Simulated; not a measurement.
# InP: strain energy, fitted

InP, P6_3mc, a = 4.206 Å, c = 6.905 Å. This isn't the usual stable structure of the compound. The program: PBE, PAW, 420 eV, Γ-centred 12×12×6 mesh on 4 atoms, Gaussian smearing 0.02 eV; no spin polarisation. Series: biaxial strain in the a-b plane, c and atoms relaxed; x is the strain in per cent. y is the free energy over the unstrained cell, V0 = 26.450 Å³/atom.

```
x (%) y (meV/atom)
 -4.5         47.31
 -3.0         20.58
 -1.5          5.05
  0.0          0.00
  1.5          4.61
  3.0         18.00
  4.5             ?
```

Question: Fit y = c2 x² + c3 x³ to the other rows, turn c2 into a modulus, and predict the missing energy.

Answer: Least squares on the rows shown. y = 2.1373 x² − 0.044797 x³. In eV per unit strain² c2 is 21.37; M is the biaxial modulus (E = M V0 ε²): 21.37 × 160.2 / (26.450) = 129 GPa. At x = 4.5 the fit asked for gives 39.20 meV/atom. The run gave 39.26 meV/atom, so the fit is 0.06 meV/atom too low, within the rms miss on the fitted rows (0.08 meV/atom).

Time and hardware: 14 of the runs behind this (inputs of 4 atoms) took 14 to 95 s of wall time each (median 29 s), on one thread of Intel Xeon Platinum 8259CL (Skylake/Cascade Lake) or Intel Xeon Platinum 8488C (Sapphire Rapids). The hosts were shared, so the times are rough. The program was a development build.
